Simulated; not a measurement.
**Computed properties of GaSb (zincblende)**

What experiment reports for this phase, and the runs try to reproduce:
- band gap: 0.812 eV (direct gap at T -> 0 K, Eg(0) from Varshni fit to temperature-dependent PL (eq. 3); 0 K; temperature-dependent photoluminescence, Varshni extrapolation; Varshni extrapolation to 0 K of literature PL data; PL emission may be excitonic rather than the true gap; quoted in “Excitonic Photoluminescence properties of nanocrystalline GaSb and Ga0.62In0.38Sb embedded in silica films”, 2002, arxiv:cond-mat/0204296)

The calculated numbers come from a plane-wave code. No magnetic order and no zero-point or thermal motion.

Structure: zincblende GaSb, at its r2SCAN minimum. Space group F-43m (No. 216), cubic; conventional cell a = 6.132 Å, 28.82 Å³ an atom. Ga has 4 Sb at 2.66 Å; Sb has 4 Ga at 2.66 Å.

```
CELL_PARAMETERS angstrom
0.00000 3.06588 3.06588
3.06588 0.00000 3.06588
3.06588 3.06588 0.00000
ATOMIC_POSITIONS crystal
Ga 0.00000 0.00000 0.00000
Sb 0.25000 0.25000 0.25000
```

Relaxed lattice by functional, symmetry kept:

| functional | k mesh | a (Å) | volume (Å³/atom) |
| --- | --- | --- | --- |
| PBE | 6×6×6 | 6.218 | 30.05 |
| r2SCAN | 6×6×6 | 6.132 | 28.82 |
| PBEsol | 6×6×6 | 6.115 | 28.58 |
| LDA | 6×6×6 | 6.050 | 27.69 |
| HSE06 | 4×4×4 | 6.147 | 29.04 |

Gaps on the r2SCAN cell, each the least over its mesh and the special points:
```csv
level,k mesh,gap (eV),kind,edges,least direct gap (eV),rough cost
LDA,8×8×8,0,–,–,–,4 core-seconds
PBE,8×8×8,0,–,–,–,6 core-seconds
PBE+SOC,8×8×8,0,–,–,–,24 core-seconds
r2SCAN,8×8×8,0.41,direct,Γ,0.41,12 core-seconds
HSE06,6×6×6,0.77,direct,Γ,0.77,3 core-minutes
HSE06+SOC,4×4×4,0.59,direct,Γ,0.59,5 core-minutes
```
All runs use a smearing of 0.02 eV.
Wave cutoffs: 420 eV, 500 eV (r2SCAN).
Costs come from shared machines and give only the order; PBE's includes the band path. The runs had 4 threads of Arm Neoverse V1 (shared host).

The HSE06 gap is direct at Γ: 0.77 eV. PBE+SOC gives a gap of zero: filled and empty bands touch at Γ. With so small a gap spin-orbit coupling can invert the bands, which the size of the gap doesn't show: the edges may have crossed and parted again.

The levels disagree on the kind of gap: direct with r2SCAN, HSE06, HSE06+SOC; zero gap with LDA, PBE, PBE+SOC.

Comparison with experiment:
- Gap, measured 0.812 eV (direct): LDA no gap, PBE no gap, PBE+SOC no gap, r2SCAN 0.41 (-0.40), HSE06 0.77 (-0.04), HSE06+SOC 0.59 (-0.22) eV.
Measured gaps include zero-point and thermal shifts, optical ones also the exciton binding, and spin-orbit coupling, which only the levels marked +SOC hold. Reports marked as nanostructured, strained, doped, implanted or mixed samples, and transport gaps, were set aside.

The meshes of the hybrids are coarse, so their gaps aren't converged to the digits shown.
